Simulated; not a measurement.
## Na2BrCl: what symmetry allows forces and stress to be

```xyz
4
Lattice="2.0588 1.1887 6.9325 -2.0588 1.1887 6.9325 0.0000 -2.3774 6.9325" Properties=species:S:1:pos:R:3 pbc="T T T"
Na    0.0000    0.0000    5.6547
Na    0.0000    0.0000   15.1428
Br    0.0000    0.0000   10.3987
Cl    0.0000    0.0000    0.0000
```

Computed with an electronic-structure code, DFT PBE, scalar-relativistic, plane waves, PAW.

Cutoff 420 eV; k points 9×9×9 on the computed 4-atom cell (Γ-centred); Gaussian smearing, width 0.02 eV; no spin polarisation.

This distorted cell has space group R-3m, with 12 operations.

Q: Without a calculation: in which directions can each atom feel a force?

A: A force must be left unchanged by every operation that keeps its atom in place, so it lies in the space that those operations leave fixed. Atoms that the group maps onto each other feel forces of one size.
```csv
atom,site symmetry,operations at the site,equivalent to atom,allowed force (Cartesian)
Na1,3m,6,1,"along (0.00, 0.00, 1.00)"
Na2,3m,6,1,"along (0.00, 0.00, 1.00)"
Br3,-3m,12,3,none
Cl4,-3m,12,4,none
```

That leaves 1 independent force component of 12. A relaxation in this cell that keeps the symmetry moves the atoms in these directions alone.

Q: And the stress tensor?

A: It must be invariant under the point group, which leaves 2 independent components: yz, xz, xy vanish; xx = yy.

Q: Do the computed values obey this?

A: Yes. Forces (eV/Å):
```
Na1  0.000  0.000 -1.187
Na2  0.000  0.000  1.187
Br3  0.000  0.000  0.000
Cl4  0.000  0.000  0.000
```

Stress (GPa, compression positive, xx yy zz yz xz xy): 1.62 1.62 -1.26 0.00 0.00 0.00. The program imposes the same operations on density, forces and stress, so this confirms the analysis and is no independent test of the calculation.

The PBE single point behind this (4 atoms in its input) took 23 s of wall time on one thread (processor not recorded). Launch command: `dft run input.yaml --threads 1 --pin off --max-ram 1331MiB --backend cpu --events-out ev --progress --plain --runs-dir out`. The program was a development build.
